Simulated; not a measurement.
# ScAs under changes of volume

One of the cells (20.391 Å³/atom); the others are scaled copies at fixed shape and fractional positions:

```
As Sc
1.0
     0.00000    2.73200    2.73200
     2.73200    0.00000    2.73200
     2.73200    2.73200    0.00000
As Sc
1 1
Cartesian
  2.7320 2.7320 2.7320
  0.0000 0.0000 0.0000
```

- Program: an electronic-structure code
- Functional: PBE
- Potentials or basis: built-in PAW
- Cutoff: 420 eV (not typed: the program's choice for these potentials)
- k mesh: 8 × 8 × 8
- Occupations: fermi-dirac, width 0.05 eV
- Spin: no spin polarisation

| volume (Å³/atom) | energy over the lowest point (meV/atom) | pressure (GPa) |
| --- | --- | --- |
| 19.168 | ? | ? |
| 19.576 | 15.07 | 4.9 |
| 19.983 | 5.15 | 2.9 |
| 20.391 | 0.29 | 1.0 |
| 20.799 | 0.00 | -0.7 |
| 21.207 | 3.85 | -2.3 |
| 21.615 | 11.47 | -3.7 |

Task: What does the run at 19.168 Å³/atom give?

Result: Energy over the lowest point 30.53 meV/atom; pressure 7.2 GPa.

Worked out: A Birch-Murnaghan fit of order 3 (a polynomial in V^(-2/3)) to the other rows has its minimum at 20.62 Å³/atom with B0 = V·E''(V) = 86 GPa and B' = 4.1. It gives 30.61 meV/atom at 19.168 Å³/atom, against the run's 30.53, and -dE/dV = 7.3 GPa, against 7.2.

Energies are extrapolated to zero smearing.

Cost: 7 timed runs behind this (PBE single point; inputs of 2 atoms) took 1.5 to 2.8 s of wall time each (median 1.9 s), on one thread of Intel Xeon at 2.3 GHz. Launch command: `dft run input.yaml --threads 1 --pin off --max-ram 3584MiB --backend cpu --events-out ev --progress --plain --runs-dir out`. The hosts were shared, and the program was a development build.
